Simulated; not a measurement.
# GaN: Y on a Ga site

Method: DFT PBE, scalar-relativistic, plane waves, PAW. Run with 420 eV cutoff, 2×2×2 k-mesh, Gaussian smearing of 0.01 eV, collinear spin in charge +1, -1 alone.

Host crystal, relaxed:

```
Ga N
1.0
     0.00000    2.27424    2.27424
     2.27424    0.00000    2.27424
     2.27424    2.27424    0.00000
Ga N
1 1
Cartesian
  0.0000 0.0000 0.0000
  3.4114 3.4114 3.4114
```

Supercell of 32 atoms, rows in host cell vectors: -1 -1 3; -1 -1 -1; 3 -1 -1. Atoms relax at the host's cell, keeping the symmetry that the supercell leaves at the site. The cell is small, so energies carry finite-size errors of tenths of an eV. The host's Kohn–Sham gap is 1.54 eV.

Starting moments were lost in some runs.

Defect: Y on a Ga site, charge 0.

Command:

```bash
dft run input.yaml --threads 4 --pin off --max-ram 8192MiB --backend cpu --events-out ev --progress --plain --runs-dir out
```

The input:

```yaml
crystal:
  lattice:
    - [4.5484769843, 4.5484769843, -4.5484769843]
    - [-4.5484769843, -4.5484769843, -4.5484769843]
    - [-4.5484769843, 4.5484769843, 4.5484769843]
  atoms:
    - { symbol: "Y", position: [0.25, 0.0, 0.75] }
    - { symbol: Ga, position: [0.5, 0.75, 0.75] }
    - { symbol: Ga, position: [0.75, 0.5, 0.75] }
    - { symbol: Ga, position: [0.75, 0.0, 0.25] }
    - { symbol: Ga, position: [0.0, 1.0, 0.0] }
    - { symbol: Ga, position: [0.25, 0.75, 0.0] }
    - { symbol: Ga, position: [0.5, 0.5, 0.0] }
    - { symbol: Ga, position: [0.75, 0.25, 0.0] }
    - { symbol: Ga, position: [0.0, 0.25, 0.75] }
    - { symbol: Ga, position: [0.5, 0.0, 0.5] }
    - { symbol: Ga, position: [0.75, 0.75, 0.5] }
    - { symbol: Ga, position: [0.0, 0.75, 0.25] }
    - { symbol: Ga, position: [0.25, 0.5, 0.25] }
    - { symbol: Ga, position: [0.5, 0.25, 0.25] }
    - { symbol: Ga, position: [0.0, 0.5, 0.5] }
    - { symbol: Ga, position: [0.25, 0.25, 0.5] }
    - { symbol: "N", position: [0.25, 0.0, 0.0] }
    - { symbol: "N", position: [0.5, 0.75, 0.0] }
    - { symbol: "N", position: [0.75, 0.5, 0.0] }
    - { symbol: "N", position: [0.75, 0.0, 0.5] }
    - { symbol: "N", position: [0.0, 0.0, 0.25] }
    - { symbol: "N", position: [0.25, 0.75, 0.25] }
    - { symbol: "N", position: [0.5, 0.5, 0.25] }
    - { symbol: "N", position: [0.75, 0.25, 0.25] }
    - { symbol: "N", position: [0.0, 0.25, 0.0] }
    - { symbol: "N", position: [0.5, 0.0, 0.75] }
    - { symbol: "N", position: [0.75, 0.75, 0.75] }
    - { symbol: "N", position: [0.0, 0.75, 0.5] }
    - { symbol: "N", position: [0.25, 0.5, 0.5] }
    - { symbol: "N", position: [0.5, 0.25, 0.5] }
    - { symbol: "N", position: [0.0, 0.5, 0.75] }
    - { symbol: "N", position: [0.25, 0.25, 0.75] }
  host:
    lattice:
      - [0.0, 2.2742384922, 2.2742384922]
      - [2.2742384922, 0.0, 2.2742384922]
      - [2.2742384922, 2.2742384922, 0.0]
    atoms:
      - { symbol: Ga, position: [0.0, 0.0, 0.0] }
      - { symbol: "N", position: [0.75, 0.75, 0.75] }
basis:
  ecutwfc: 420
  xc_grid: 2
kpoints:
  mp_grid: { grid: [2, 2, 2], shift: [0.0, 0.0, 0.0] }
hamiltonian:
  xc: pbe
scf:
  occupations: { method: gaussian, width: 0.01 }
output:
  forces: true
  stress: false
  eigenvalues: true
  charged_corrections:
    defect_position: [0.25, 0.0, 0.75]
    epsilon: [[10.9988, 0.0, 0.0], [0.0, 10.9988, 0.0], [0.0, 0.0, 10.9988]]
  write_density: true
  write_potential: true
  elf: true
  volumetric_format: npy
relax:
  adjacent_minimum: "off"
  f_tol: 0.025
  max_steps: 45
```

From the output:

```
Warning: RAYON_NUM_THREADS=4 ignored (pool sized by the plan → 4); use --threads N
Crystal: 32 atoms, lattice volume = 376.407 Å³
Basis set: ecut = 420 eV, 7395 PW (Γ), exchange–correlation on 108×108×108 points (8 copies of the dense FFT grid, shifted against one another)
Bands: 175, of which v1, the nominal top of the filled ones, is band 143 counted from 1 (142 counted from 0)
Symmetry: 24 space group operations
Space group: I-43m (ITA 217), of the structure as read, at distance tolerance 7.2e-5 Å
k-points: 3 of 8
relax step   1: F+E_penalty+E_count = -66750.74565290 eV  Δ(F+E_penalty+E_count) = +0.000e0 eV  max|allowed force component| = 3.160e0 eV/Å  Δτ_max = 0.0000 Å
relax step   2: F+E_penalty+E_count = -66752.82604108 eV  Δ(F+E_penalty+E_count) = -2.080e0 eV  max|allowed force component| = 4.071e-1 eV/Å  Δτ_max = 0.1819 Å
relax step   3: F+E_penalty+E_count = -66752.88613447 eV  Δ(F+E_penalty+E_count) = -6.009e-2 eV  max|allowed force component| = 7.347e-2 eV/Å  Δτ_max = 0.0276 Å
relax step   4: F+E_penalty+E_count = -66752.89081229 eV  Δ(F+E_penalty+E_count) = -4.678e-3 eV  max|allowed force component| = 1.184e-2 eV/Å  Δτ_max = 0.0051 Å
SCF converged after 6 iterations
Free energy (F): -66752.890812 eV
E sigma→0 (E₀):  -66752.890812 eV
Fermi energy:    10.434405 eV
```

The relaxation gained 2.15 eV in 4 steps. It took 20 s on 4 threads of Arm Neoverse V1, with other jobs on the host, peak memory 1.2 GiB.